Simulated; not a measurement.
**ThIr$_{2}$ in the program, relaxation**

input.yaml:

```yaml
crystal:
  lattice:
    - [0.0, 3.7845731, 3.7845731]
    - [3.7845731, 0.0, 3.7845731]
    - [3.7845731, 3.7845731, 0.0]
  atoms:
    - { symbol: Ir, position: [0.625, 0.625, 0.625] }
    - { symbol: Ir, position: [0.125, 0.625, 0.625] }
    - { symbol: Ir, position: [0.625, 0.625, 0.125] }
    - { symbol: Ir, position: [0.625, 0.125, 0.625] }
    - { symbol: Th, position: [0.0, 0.0, 0.0] }
    - { symbol: Th, position: [0.25, 0.25, 0.25] }
  symmetry: { tolerance: 0.0003 }
kpoints:
  mp_grid: { grid: [6, 6, 6], shift: [0, 0, 0] }
magnetization:
  spin_polarized: false
scf:
  occupations: { method: gaussian, width: 0.0463 }
  lower_state_search: "off"
hamiltonian:
  pseudopotentials: { kind: paw }
  xc: pbe
basis:
  ecutwfc: 420
  fft_grid_basis: typed
relax:
  max_steps: 80
  cell: { p_target: 0.0 }
output:
  forces: true
  stress: true
  eigenvalues: true
  bader: true
  populations: true
  elf: true
  write_potential: true
  volumetric_format: npy
  dos:
    e_range: [-12, 8]
    de: 0.05
    projected: { site_lists: { Ir: [Ir], Th: [Th] } }
checkpoint:
  read: saved_state
```

Run with:

```bash
dft run input.yaml --threads 2 --pin off --max-ram 3584MiB --backend cpu --events-out ev --progress --plain --runs-dir out
```

Origin of the cell: a database entry, scaled a little.

The saved state is a converged single point of the same cell.

Steps («new basis» is an SCF on plane waves selected anew at the same cell):

```
step  ΔF (meV/atom)  max force component (eV/Å)  P (GPa)  volume (Å³)  SCF iterations   step was
   1            0.0                       0.000    12.61       108.41               6   accepted
   2           50.6                       0.000   -14.73       125.05               7   rejected
   3          -36.7                       0.000    -1.72       115.50               9   accepted
   4          -37.7                       0.000    -0.04       114.54               6   accepted
   5          -38.0                       0.000    -0.07       114.54               6  new basis
   6          -38.0                       0.000     0.00       114.50               6   accepted
   7          -38.0                       0.000     0.00       114.50               8  new basis
```

Step 1, with forces in eV/Å:

```xyz
6
Lattice="0.000 3.785 3.785 3.785 0.000 3.785 3.785 3.785 0.000" Properties=species:S:1:pos:R:3:forces:R:3 pbc="T T T" step=1
Ir    4.731    4.731    4.731    0.000    0.000    0.000
Ir    4.731    2.838    2.838    0.000    0.000    0.000
Ir    2.838    2.838    4.731    0.000    0.000    0.000
Ir    2.838    4.731    2.838    0.000    0.000    0.000
Th    0.000    0.000    0.000    0.000    0.000    0.000
Th    1.892    1.892    1.892    0.000    0.000    0.000
```

Step 3, with forces in eV/Å:

```xyz
6
Lattice="0.000 3.865 3.865 3.865 0.000 3.865 3.865 3.865 0.000" Properties=species:S:1:pos:R:3:forces:R:3 pbc="T T T" step=3
Ir    4.832    4.832    4.832    0.000    0.000    0.000
Ir    4.832    2.899    2.899    0.000    0.000    0.000
Ir    2.899    2.899    4.832    0.000    0.000    0.000
Ir    2.899    4.832    2.899    0.000    0.000    0.000
Th    0.000    0.000    0.000    0.000    0.000    0.000
Th    1.933    1.933    1.933    0.000    0.000    0.000
```

Step 7, with forces in eV/Å:

```xyz
6
Lattice="0.000 3.854 3.854 3.854 0.000 3.854 3.854 3.854 0.000" Properties=species:S:1:pos:R:3:forces:R:3 pbc="T T T" step=7
Ir    4.818    4.818    4.818    0.000    0.000    0.000
Ir    4.818    2.891    2.891    0.000    0.000    0.000
Ir    2.891    2.891    4.818    0.000    0.000    0.000
Ir    2.891    4.818    2.891    0.000    0.000    0.000
Th    0.000    0.000    0.000    0.000    0.000    0.000
Th    1.927    1.927    1.927    0.000    0.000    0.000
```

```yaml
Free_energy_lowered_by: 38.0 meV/atom
Volume_change: 5.61 %
Final_pressure: 0.00 GPa
Relaxation_steps_listed: 7
Gap_on_the_mesh: none (metal)
```

Caveats: no moments, though an odd count or open d shells may carry them; no spin-orbit coupling, though heavy elements are present; the relaxation held the start's symmetry, so the end may be a saddle point.

Time: 72 s on 2 threads of Arm Neoverse N1 (shared host), peak memory 0.52 GiB, from a saved density.
